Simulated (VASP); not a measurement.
**SnS under changes of volume**

One of the cells (35.506 Å³/atom); the others are scaled copies at fixed shape and fractional positions:

```
CELL_PARAMETERS angstrom
0.00000 3.28677 3.28677
3.28677 0.00000 3.28677
3.28677 3.28677 0.00000
ATOMIC_POSITIONS crystal
Sn 0.00000 0.00000 0.00000
S 0.25000 0.25000 0.25000
```

Measurements of this composition are mostly on another form, of space group No. 62.

* Program: VASP 6.6.1
* Functional: PBE
* Potentials or basis: VASP PAW PBE potentials, release 64 (Sn_d, S)
* Cutoff: 520 eV
* k mesh: 7 × 7 × 7
* Occupations: fermi-dirac, width 0.05 eV
* Spin: no spin polarisation

```csv
volume (Å³/atom),energy over the lowest point (meV/atom),pressure (GPa),gap on the mesh (eV)
32.722,13.25,2.3,0.21
33.418,4.77,1.4,0.28
34.114,0.00,0.6,0.34
35.506,0.28,-0.8,0.46
36.203,4.74,-1.4,0.51
36.899,?,?,?
```

What does the run at 36.899 Å³/atom give?

Energy over the lowest point 11.71 meV/atom; pressure -1.9 GPa; gap on the mesh 0.56 eV.

Worked out: A Birch-Murnaghan fit of order 3 (a polynomial in V^(-2/3)) to the other rows has its minimum at 34.77 Å³/atom with B0 = V·E''(V) = 35 GPa and B' = 3.8. It gives 11.73 meV/atom at 36.899 Å³/atom, against the run's 11.71, and -dE/dV = -1.9 GPa, against -1.9. A straight line through the other rows of the gap, of slope 2.97 eV per unit of ln V, extrapolates to 0.57 eV, against the run's 0.56.

Energies are extrapolated to zero smearing.

Caveats: spin-orbit coupling is left out, which moves the levels of the heavy elements; an odd mesh through Γ misses points on the zone boundary, where band edges often lie.

Cost: 6 timed runs behind this (PBE equation of state; inputs of 2 atoms) took 28 to 35 s of wall time each (median 30 s), on one MPI rank of AMD EPYC 7R43 (Zen 3). Launch command: `mpirun -np 1 vasp_std > vasp.out`. The hosts were shared, so the times are rough.
